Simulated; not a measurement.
# NaAg2 (Fd-3m) in the unnamed code: convergence with ecutrho ratio

Aim: find how far ecutrho ratio must go before the results for NaAg2 settle, at r2SCAN. This setting moves, with any that are tied to it; all else stays.

Program: the unnamed code. These are calculated values, not measurements. Logs are shortened: lines on timing, memory, paths and dates and some standing lists are left out, and cuts for length are marked.

### Step 1. The structure

It takes space group Fd-3m (No. 227, cubic). Conventional cell: a = 7.923 Å, b = 7.923 Å, c = 7.923 Å, α = 90.00°, β = 90.00°, γ = 90.00°. Ag (site symmetry -3m) has 6 Ag at 2.80 Å as nearest neighbours. Around Na (site symmetry -43m) lie 12 Ag at 3.28 Å and 4 Na at 3.43 Å.

### Step 2. With ecutrho ratio 4

Contents of input.yaml:

```yaml
crystal:
  lattice:
    - [0.0, 3.9615, 3.9615]
    - [3.9615, 0.0, 3.9615]
    - [3.9615, 3.9615, 0.0]
  atoms:
    - { symbol: Ag, position: [0.125, 0.625, 0.125] }
    - { symbol: Ag, position: [0.125, 0.125, 0.625] }
    - { symbol: Ag, position: [0.625, 0.125, 0.125] }
    - { symbol: Ag, position: [0.125, 0.125, 0.125] }
    - { symbol: Na, position: [0.75, 0.75, 0.75] }
    - { symbol: Na, position: [0.5, 0.5, 0.5] }
hamiltonian:
  xc: r2scan
  pseudopotentials: { kind: paw, source: jth }
kpoints:
  mp_grid: { grid: [5, 5, 5] }
scf:
  occupations: { method: cold, width: 0.05 }
output:
  forces: true
  stress: true
  eigenvalues: true
basis:
  ecutrho_ratio: 4
```

Potentials or basis: JTH PAW.

On the command line:

```sh
$ dft run input.yaml --threads 2 --pin off --max-ram 5632MiB --backend cpu --events-out ev --progress --plain --runs-dir out
```

Wall time 43 s (2 threads of AMD EPYC (Zen 3), shared host); peak memory 2.4 GiB.

What came out:

| Property | Result |
| --- | --- |
| Free energy | -22370.8900 eV |
| Pressure | -0.1 GPa |
| Band gap on the k mesh | none (metal or under the smearing width) |

### Step 3. With ecutrho ratio 5

Changes to input.yaml since step 2:

```diff
@@ -24,2 +24,2 @@
 basis:
-  ecutrho_ratio: 4
+  ecutrho_ratio: 5
```

Potentials or basis: JTH PAW.

On the command line:

```sh
$ dft run input.yaml --threads 2 --pin off --max-ram 5632MiB --backend cpu --events-out ev --progress --plain --runs-dir out
```

Wall time 46 s (2 threads of AMD EPYC (Zen 3), shared host); peak memory 3 GiB.

What came out:

- Free energy: -22370.8900 eV
- Pressure: -0.1 GPa
- Band gap on the k mesh: none (metal or under the smearing width)

### Step 4. With ecutrho ratio 6

Changes to input.yaml since step 3:

```diff
@@ -24,2 +24,2 @@
 basis:
-  ecutrho_ratio: 5
+  ecutrho_ratio: 6
```

On the command line:

```sh
$ dft run input.yaml --threads 2 --pin off --max-ram 5632MiB --backend cpu --events-out ev --progress --plain --runs-dir out
```

Wall time 56 s (2 threads of AMD EPYC (Zen 3), shared host); peak memory 4 GiB.

Results:

```yaml
Free_energy: -22370.8900 eV
Pressure: -0.1 GPa
Band_gap_on_the_k_mesh: none (metal or under the smearing width)
```

### Step 5. With ecutrho ratio 8

Changes to input.yaml since step 4:

```diff
@@ -24,2 +24,2 @@
 basis:
-  ecutrho_ratio: 6
+  ecutrho_ratio: 8
```

Potentials or basis: JTH PAW.

On the command line:

```sh
$ dft run input.yaml --threads 2 --pin off --max-ram 5632MiB --backend cpu --events-out ev --progress --plain --runs-dir out
```

What it wrote:

```text
Warning: the checks of this Ag dataset prove no rule for summing its radial tables, as where they were carried onto another mesh than they were made on, and Gregory's rule is taken, under which a leading mesh point left out moves its sums only by what lay on the interval it spanned. That does not make them correct, and they differ from Quantum ESPRESSO's on this file; a re-export a fraction of a mesh step off can move them. hamiltonian.pseudopotentials.radial_quadrature: simpson_from_first_knot sums it by `pw.x`'s rule; on a PAW file no value gives `pw.x`'s numbers. What more to know: hamiltonian.pseudopotentials.radial_quadrature, in the input reference
Warning: the checks of this Na dataset prove no rule for summing its radial tables, as where they were carried onto another mesh than they were made on, and Gregory's rule is taken, under which a leading mesh point left out moves its sums only by what lay on the interval it spanned. That does not make them correct, and they differ from Quantum ESPRESSO's on this file; a re-export a fraction of a mesh step off can move them. hamiltonian.pseudopotentials.radial_quadrature: simpson_from_first_knot sums it by `pw.x`'s rule; on a PAW file no value gives `pw.x`'s numbers. What more to know: hamiltonian.pseudopotentials.radial_quadrature, in the input reference
Warning: RAYON_NUM_THREADS=2 ignored (pool sized by the plan → 2); use --threads N
Engine: dft, x86_64-unknown-linux-gnu
Pseudopotentials: kind: paw
Pseudopotential: Ag, paw, valence charge 11, recommended cutoff 1380 eV (normal), Ag.paw
Pseudopotential: Na, paw, valence charge 9, recommended cutoff 1440 eV (normal), Na.paw
Functional definition: r2SCAN
  parameter k0 = 0.174
  parameter k1 = 0.065
  parameter a1 = 4.9479
  exchange = r2scan_x(k0 = k0, k1 = k1, a1 = a1)
  correlation = r2scan_c
Crystal: 6 atoms, lattice volume = 124.339 Å³
[... 45 lines left out ...]
  E_paw        = -15304.874274  (= ΣΔE_a)
  E_vpaw       = -535.071441  (= ΣTr[D̂ρ^β])
  E_aug_tail   = 0.000005  (compensation charges beyond the density's cutoff)
  E_vtau       = 59.652437  (kinetic-family band-sum trace: ∫τ·v_τ [+ j·A + Jᵃ·Aᵃ] dr)
  E_ewald      = -4778.446080
  E_core_change = 5.393396  (= ΣΔE_core)
  E_smearing   = -0.001577  (= −TS)
  E_closure    = -0.000000  (closes the sum)
  Σ components = -22370.889958   (vs F -22370.889958, Δ=0.00e0)
--- Forces (eV/Å), atoms counted from 1 ---
  atom   1  Ag     0.00000000    -0.00000000     0.00000000
  atom   2  Ag     0.00000000     0.00000000    -0.00000000
  atom   3  Ag     0.00000000    -0.00000000     0.00000000
  atom   4  Ag     0.00000000    -0.00000000     0.00000000
  atom   5  Na     0.00000000    -0.00000000    -0.00000000
  atom   6  Na     0.00000000     0.00000000     0.00000000
  max |Σ_I F_I| component: 1.39e-17 eV/Å
--- Stress (GPa, compression-positive) ---
       -0.087414       0.000000      -0.000000
        0.000000      -0.087414       0.000000
        0.000000       0.000000      -0.087414
  P = ⅓ Tr σ = -0.0874 GPa (-0.874 kbar)
--- Band table (eV; the first three rows and the last of 10) ---
  k-point 0: bands = ["-46.3977", "-46.3941", "-16.8324", "-16.8324", "-16.8324", "-16.8104", "-16.8104", "-16.8104", "1.1525", "2.3594", "2.3594", "2.3594", "2.5851", "2.7613", "2.7613", "3.0727", "3.0727", "3.0727", "4.3546", "4.3546", "4.3546", "4.4753", "4.4753", "4.5700", "4.5700", "4.5700", "5.4956", "5.4956", "5.4956", "9.1703", "9.7971", "9.7971", "9.7971", "12.0075", "12.0075", "12.4029", "12.4029", "12.4029"]
  k-point 1: bands = ["-46.3975", "-46.3943", "-16.8333", "-16.8333", "-16.8322", "-16.8108", "-16.8095", "-16.8095", "1.3653", "2.4109", "2.4861", "2.4861", "2.8165", "2.8466", "2.8466", "3.1033", "3.1847", "3.1847", "4.2336", "4.2336", "4.2952", "4.3481", "4.4198", "4.4198", "4.5541", "4.5541", "5.1351", "5.1351", "5.4955", "7.6918", "9.3966", "9.9319", "9.9319", "11.4691", "11.4691", "12.9922", "12.9922", "13.7370"]
  k-point 2: bands = ["-46.3969", "-46.3949", "-16.8345", "-16.8345", "-16.8324", "-16.8111", "-16.8083", "-16.8083", "1.7351", "2.6165", "2.6438", "2.6438", "2.9831", "3.1860", "3.1860", "3.5315", "3.5315", "3.6771", "3.8347", "3.8451", "3.8451", "4.2226", "4.2226", "4.3376", "4.5312", "4.5312", "4.5724", "4.5724", "5.4938", "5.4955", "9.2943", "10.1954", "10.1954", "10.7729", "10.7729", "13.7617", "14.4588", "14.4588"]
  k-point 9: bands = ["-46.3964", "-46.3954", "-16.8376", "-16.8366", "-16.8251", "-16.8181", "-16.8064", "-16.8056", "2.2438", "2.6449", "2.7895", "3.0178", "3.0971", "3.1682", "3.2502", "3.3895", "3.5842", "3.5932", "3.7366", "3.7834", "3.9233", "4.0050", "4.2586", "4.2594", "4.3658", "4.4572", "4.5449", "4.8101", "4.8247", "5.9563", "7.1981", "7.9452", "11.1100", "11.4108", "12.4995", "14.0875", "15.3078", "15.9349"]
```

Wall time 68 s (2 threads of AMD EPYC (Zen 3), shared host); peak memory 5.1 GiB.

What came out:

- Free energy: -22370.8900 eV
- Pressure: -0.1 GPa
- Band gap on the k mesh: none (metal or under the smearing width)

### Step 6. With ecutrho ratio 10

Changes to input.yaml since step 5:

```diff
@@ -24,2 +24,2 @@
 basis:
-  ecutrho_ratio: 8
+  ecutrho_ratio: 10
```

Potentials or basis: JTH PAW.

On the command line:

```sh
$ dft run input.yaml --threads 2 --pin off --max-ram 5632MiB --backend cpu --events-out ev --progress --plain --runs-dir out
```

Wall time 1 s (2 threads of AMD EPYC (Zen 3), shared host); peak memory 0.37 GiB.

The input was rejected before any iteration.

### Step 7. With ecutrho ratio 12

Changes to input.yaml since step 6:

```diff
@@ -24,2 +24,2 @@
 basis:
-  ecutrho_ratio: 10
+  ecutrho_ratio: 12
```

On the command line:

```sh
$ dft run input.yaml --threads 2 --pin off --max-ram 5632MiB --backend cpu --events-out ev --progress --plain --runs-dir out
```

It took 1.2 s on 2 threads of AMD EPYC (Zen 3), shared host; peak memory 0.4 GiB.

The input was rejected before any iteration.

### Step 8. The series at a glance

| ecutrho ratio | energy less the tightest run, at zero smearing (meV/atom) | SCF cycles | CPU time (s) | peak memory (GiB) |
| --- | --- | --- | --- | --- |
| 4 | 0.00 | 10 | 79 | 2.4 |
| 5 | 0.00 | 10 | 84 | 3 |
| 6 | 0.00 | 10 | 100 | 4 |
| 8 | 0.00 | 10 | 120 | 5.1 |
| 10 | refused | - | - | - |
| 12 | refused | - | - | - |

Against the tightest run, the energy stays within 1 meV/atom from 4 on. The tightest run that finished is the yardstick and may itself not be fully converged.
